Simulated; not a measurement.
All numbers below come from an electronic-structure code, DFT PBE, scalar-relativistic, plane waves, PAW. Settings: cutoff 420 eV, Γ-centred meshes spaced at most about 0.3 Å⁻¹, and about 0.25 Å⁻¹ or finer for metals (2π included), Gaussian smearing. Spin is collinear.

These are static total energies at zero pressure.

Question: Order these relaxed structures of NiF2 by energy, lowest first, with the energy over the lowest of them.
1.
(parallel moments up to 1.7 μB)
```
CELL_PARAMETERS angstrom
1.55139 0.89570 4.94020
-1.55139 0.89570 4.94020
0.00000 -1.79139 4.94020
ATOMIC_POSITIONS crystal
Ni 0.00000 0.00000 0.00000
F 0.73263 0.73263 0.73263
F 0.26737 0.26737 0.26737
```

2.
(parallel moments up to 1.7 μB)
```
CELL_PARAMETERS angstrom
3.50618 0.00000 0.00000
0.00000 3.50618 0.00000
0.00000 0.00000 2.61493
ATOMIC_POSITIONS crystal
Ni 0.00000 0.00000 0.00000
F 0.00000 0.50000 0.50000
F 0.50000 0.00000 0.50000
```

Answer: 1 (0 meV/atom), 2 (456 meV/atom). Forms: cell 1 cadmium chloride type, R-3m; cell 2 P4/mmm. Counting F atoms around Ni (those within 1.25 times the shortest such distance or 1.15 times the sum of covalent radii; the shortest distance is added where it is long for a bond): cell 1 has Ni 6; cell 2 has Ni 8 from 2.2 Å. Both come from invented guesses. The lowest form computed isn't among them: it has the rutile type, space group P4_2/mnm (No. 136), 11.5 Å³/atom, is reached from a Materials Project cell and lies 69 meV/atom below the best shown.

Weakly bound directions are ill-defined at this level, which has no dispersion term (R-3m), and this can change margins and order among such cells. In such compounds of Ni a zero gap at this level may well be an artefact, since no Hubbard U is applied. The magnetic state reached may not be the lowest. Cells relaxed within their symmetry can be saddle points. Some candidate types were left out of the draw beforehand, so a known form may be missing.
